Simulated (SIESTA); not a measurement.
BiBrO:

```
Bi Br O
1.0
     3.91600    0.00000    0.00000
     0.00000    3.91600    0.00000
     0.00000    0.00000    8.07700
Bi Br O
2 2 2
Cartesian
  1.9580 0.0000 6.8331
  0.0000 1.9580 1.2439
  1.9580 0.0000 2.8027
  0.0000 1.9580 5.2743
  1.9580 1.9580 0.0000
  0.0000 0.0000 0.0000
```

Base run:

```yaml
Program: SIESTA 5.4.2
Functional: LDA
Potentials_or_basis: PseudoDojo 0.4 standard (LDA files)
Basis: DZP (energy shift 0.003 Ry; two zetas on semicore shells)
Grid_cutoff: 800 Ry
Energy_shift: 0.003 Ry
k_mesh: 7 × 7 × 4
Occupations: fermi-dirac, width 0.05 eV
Spin: no spin polarisation
```

Its results: band gap on the k mesh 1.99 eV, indirect (least direct gap 2.14 eV); pressure -0.2 GPa; largest force 0.455 eV/Å.

**Question.** The run is repeated on the same cell with these changes: functional from LDA to PBEsol; potentials or basis from PseudoDojo 0.4 standard (LDA files) to PseudoDojo 0.4 standard (PBEsol files). What comes out?

**Answer.** Band gap on the k mesh 2.01 eV, indirect (least direct gap 2.18 eV); pressure 2.5 GPa; largest force 0.689 eV/Å.

Caveats: spin-orbit coupling is left out, which as a rule narrows the gap of such compounds by several tenths of an eV; the basis of atomic orbitals isn't converged, which shifts pressures, moduli and gaps.

Not every run made on this cell is shown here.

Wall times with 6 atoms in the input: LDA band structure, 4.5 min; PBEsol band structure, 4.9 min. They ran on one thread of Intel Xeon at 2.5 GHz (Skylake/Cascade Lake). Launch command: `siesta BiBrO.fdf > BiBrO.out 2>&1`. Each time covers all that its run computed. The hosts were shared with other jobs, which can slow a run.
